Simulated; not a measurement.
Runs of the program on TaSe2. The structure is trigonal, space group P-3m1 (No. 164). Conventional cell: a = 3.510 Å, b = 3.510 Å, c = 6.600 Å, α = 90.00°, β = 90.00°, γ = 120.00°. Around Ta (site symmetry -3m) lie 6 Se at 2.60 Å. Around Se (site symmetry 3m) lie 3 Ta at 2.60 Å. The cell is a database's computed one.

```tsv
potentials or basis	cutoff (eV)	basis error allowed	pressure (GPa)	largest force (eV/Å)
all-electron PAW datasets made for the crystal	400	-	-2.6	0.03
all-electron LAPW, non-relativistic	267	0.002 eV/atom	0.5	0.59
all-electron LAPW, inner shells corrected to Dirac's equation	271	0.002 eV/atom	(a)	0.03
all-electron LAPW, scalar-relativistic	271	0.002 eV/atom	-2.6	0.03
```

Alike in all rows: task band structure; level PBEsol; no spin polarisation; cell as given; k mesh 9 × 9 × 4; smearing fermi-dirac 0.05 eV.

**Question.** Fill in the values left out.

**Answer.** (a) -2.5.

Caveats: this functional lacks dispersion, which binds the layers, so the pressure and a relaxed spacing across them are unreliable; relativity is left out, which matters for the heavier elements (some runs).

The runs don't all hold the same shells in valence.

Timing: 4 timed runs behind this (PBEsol band structure; inputs of 3 atoms) took 46 to 71 s of wall time each, on 2 threads of Intel Xeon at 2.5 GHz (Skylake/Cascade Lake). The hosts were shared, so the times are rough. The program was a development build.
